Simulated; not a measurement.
# Si under changes of volume

One of the cells (14.950 Å³/atom); the others are scaled copies at fixed shape and fractional positions:

```
Si
1.0
    -2.37137    2.37137    1.32927
     2.37137   -2.37137    1.32927
     2.37137    2.37137   -1.32927
Si
2
Direct
  0.50000 0.50000 0.00000
  0.25000 0.75000 0.50000
```

This isn't the form of Si at room conditions, which is diamond.

| Item | Value |
| --- | --- |
| Program | unnamed code |
| Functional | PBE0 |
| Potentials or basis | built-in PAW |
| Cutoff | 420 eV (not typed: the program's choice for these potentials) |
| k mesh | 6 × 6 × 6 |
| Occupations | fermi-dirac, width 0.05 eV |
| Spin | no spin polarisation |

```csv
volume (Å³/atom),energy over the lowest point (meV/atom),pressure (GPa)
14.053,27.91,9.7
14.352,13.05,6.3
14.651,?,?
14.950,0.00,0.7
15.249,1.05,-1.8
15.548,6.45,-4.0
15.847,15.75,-6.0
```

Problem. What does the run at 14.651 Å³/atom give?

Solution. Energy over the lowest point 3.81 meV/atom; pressure 3.4 GPa.

Worked out: A Birch-Murnaghan fit of order 3 (a polynomial in V^(-2/3)) to the other rows has its minimum at 15.03 Å³/atom with B0 = V·E''(V) = 126 GPa and B' = 3.7 at fixed shape and positions, which overstates the stiffness. It gives 3.89 meV/atom at 14.651 Å³/atom, against the run's 3.81, and -dE/dV = 3.4 GPa, against 3.4.

Energies are extrapolated to zero smearing.

Caveats: all runs use coarse meshes; the PAW data sets come from PBE, with cores solved anew for the run's functional, which leaves a small shift of forces and pressure; the thresholds are loose for stress.

Time and hardware: 7 timed runs behind this (PBE0 single point; inputs of 2 atoms) needed 28 to 35 s of wall time each (median 30 s), on 2 threads of Intel Xeon at 2.5 GHz (Skylake/Cascade Lake). Launch command: `dft run input.yaml --threads 2 --pin off --max-ram 5632MiB --backend cpu --events-out ev --progress --plain --runs-dir out`. The hosts were shared, so the times are rough. The program was a development build.
